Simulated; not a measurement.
**Relaxing Y₃Co**

These are results of DFT PBE, scalar-relativistic, plane waves, PAW, not measurements. Cutoff 420 eV, Γ-centred k mesh, Gaussian smearing, no spin polarisation in the final step.

A relaxed cell is given with its space group left out.

```
Y Co
1.0
     6.97155    0.00000    0.00000
     0.00000    9.47475    0.00000
     0.00000    0.00000    6.28659
Y Co
12 4
Cartesian
  2.2749 0.6500 4.2594
  5.7606 4.0874 5.1705
  4.6967 5.3874 2.0272
  1.2109 8.8247 1.1161
  4.6967 8.8247 2.0272
  1.2109 5.3874 1.1161
  2.2749 4.0874 4.2594
  5.7606 0.6500 5.1705
  3.1759 2.3687 0.8954
  6.6617 2.3687 2.2479
  3.7956 7.1061 5.3912
  0.3099 7.1061 4.0387
  0.7860 2.3687 6.0042
  4.2718 2.3687 3.4257
  6.1856 7.1061 0.2824
  2.6998 7.1061 2.8609
```

Energies over the elements count from the elements' standard structures at the same level, with no empirical corrections.

Problem. What space group does it have?

Solution. Pnma (No. 62). Conventional cell: a = 6.972 Å, b = 9.475 Å, c = 6.287 Å. Y on Wyckoff site d (8 atoms of the primitive cell) has 2 Co at 2.76–2.87 Å; Y on Wyckoff site c (4 atoms of the primitive cell) is coordinated by 2 Co at 2.66–2.76 Å; Co has 6 Y at 2.66–2.87 Å.

Problem. What is its formation energy per atom?

Solution. -0.15 eV/atom.

Problem. Is it a metal?

Solution. Yes, bands cross the Fermi level on the 4×6×6 mesh.

The final run used a 4×6×6 mesh on its 16-atom cell and 0.10 eV smearing. The k mesh leaves about 4 meV/atom of noise in metals.

Cost: 2 runs of about 15 core-minutes in all, on Intel Xeon 6975P-C (Granite Rapids) (shared hosts).